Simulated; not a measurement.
Clean, relaxed (100) surface of CoSi₂, space group Fm-3m (No. 225) (top face towards +c; atoms held fixed, by place in the list: 1, 2, 3, 4, 5):

```yaml
crystal:
  lattice:
    - [3.75651, 0.00000, 0.00000]
    - [0.00000, 3.75651, 0.00000]
    - [0.00000, 0.00000, 23.64063]
  atoms:
    - { symbol: Si, position: [0.50000, 0.00000, 0.35955] }
    - { symbol: Si, position: [0.00000, 0.50000, 0.35955] }
    - { symbol: Co, position: [0.50000, 0.50000, 0.41573] }
    - { symbol: Si, position: [0.00000, 0.50000, 0.47191] }
    - { symbol: Si, position: [0.50000, 0.00000, 0.47191] }
    - { symbol: Co, position: [0.00000, 0.00000, 0.52719] }
    - { symbol: Si, position: [0.50000, 0.00000, 0.58532] }
    - { symbol: Si, position: [0.00000, 0.50000, 0.58532] }
    - { symbol: Co, position: [0.50000, 0.50000, 0.63712] }
```

Method: DFT PBEsol, scalar-relativistic, plane waves, PAW. Settings: cutoff 420 eV, Γ-centred mesh 8×8×1 on the computed 9-atom cell, Gaussian smearing of 0.10 eV; no spin polarisation. The cell repeats along c with a dipole correction in the vacuum.

F (atom) is adsorbed on the top face, one adsorbate per 14.1 Å², and relaxed from 3 starting sites (fractions of a and b). The adsorption energy is E(slab + adsorbate) − E(slab) − E(free adsorbate, spin-polarised where open-shell). Heights count from the highest slab atom after relaxation. Δφ is the top face's. Δp counts per cell along +c. Bonded neighbours lie within 1.25 times the sum of covalent radii (1.35 for H) and, on that scale, within 12 % of the closest. With the adsorbate the cell is lengthened along c to keep the vacuum.

```tsv
start	ends at	E_ads (eV)	height (Å)	shortest contact	Δφ (eV)	Δp (e·Å)
top (Co) at (0.50, 0.50)	(0.50, 0.50), 1 bonded neighbour (Co)	-4.71	1.70	F–Co 1.70 Å	+3.69	-0.297
hollow (Co-Co) at (0.00, 0.00), 0.8 Å under the top layer	(0.00, 0.00), 0 bonded neighbours	-3.77	0.72	F–Si 2.74 Å	+1.79	-0.140
hollow (over Si) at (0.50, 0.00)	(0.50, 0.00), 2 bonded neighbours (Co)	-4.63	1.01	F–Co 2.13 Å	+2.03	-0.160
```

Among the sites tried, the lowest end comes from the top (Co) at (0.50, 0.50) start; other sites may lie lower.

Each end is the local minimum or symmetric point that its start leads to. The slab is only 6.6 Å thick, so the energies aren't converged with thickness.

For at least one of the starts the bottom face's work function also shifts by over 0.1 eV: the slab is too thin to screen the adsorbate, so the work functions aren't converged with thickness.

Spin polarisation was left out, and a magnetic state may lie lower.

Wall times, where recorded: PBEsol cell relaxation (3 atoms), 44 s on one thread of AMD EPYC 7R43 (Zen 3); PBEsol relaxation (4 runs, 9 to 10 atoms), 33 s to 1.7 min each on 2 threads of Intel Xeon 6975P-C (Granite Rapids); PBEsol single point, 2.4 min on 4 threads (processor not recorded). The times give a sense of scale, and aren't a controlled comparison. Some hosts were shared, and the program was a development build.
